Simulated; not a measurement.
**Two runs on MgTl**

The cell is the one relaxed in the Materials Project (mp-11498), not relaxed further here; entries there can be hypothetical.

First run: DFT, PBE, all-electron LAPW, scalar-relativistic.

Command: `dft run input.yaml --threads 1 --pin off --max-ram 2048MiB --backend cpu --events-out ev --progress --plain --runs-dir out` The run took about 22 s on 1 thread of a shared machine.

```yaml
crystal:
  lattice:
    - [3.63780262, 0.0, 0.0]
    - [0.0, 3.63780262, 0.0]
    - [0.0, 0.0, 3.63780262]
  atoms:
    - { symbol: Mg, position: [0.0, 0.0, 0.0] }
    - { symbol: Tl, position: [0.5, 0.5, 0.5] }
kpoints:
  mp_grid: { grid: [11, 11, 11] }
  band_path:
    path:
      - [0.0, 0.0, 0.0]
      - [0.0, 0.5, 0.0]
      - [0.5, 0.5, 0.0]
      - [0.0, 0.0, 0.0]
      - [0.5, 0.5, 0.5]
      - [0.0, 0.5, 0.0]
      - [0.5, 0.5, 0.5]
      - [0.5, 0.5, 0.0]
    npoints: 14
scf:
  occupations: { method: fermi_dirac, width: 0.08 }
hamiltonian:
  xc: pbe
  pseudopotentials: { kind: all_electron, lapw: { basis_error: 0.001 } }
output:
  forces: true
  stress: true
  eigenvalues: true
  populations: true
  dos: { projected: true, de: 0.2, e_range: [-14, 8] }
```

Result: converged; pressure 1.75 GPa; 10 SCF iterations.

No spin–orbit coupling, which matters for the heavy atoms here.

The input is then changed:

```diff
@@ -21,5 +21,5 @@
     npoints: 14
 scf:
-  occupations: { method: fermi_dirac, width: 0.08 }
+  occupations: { method: tetrahedron }
 hamiltonian:
   xc: pbe
@@ -30,4 +30,3 @@
   eigenvalues: true
   populations: true
-  dos: { projected: true, de: 0.2, e_range: [-14, 8] }
```

Question: What does the second run give?

Answer: It converged; energy at zero smearing +0.4 meV/atom from the first run; pressure 1.77 GPa; 10 SCF iterations.
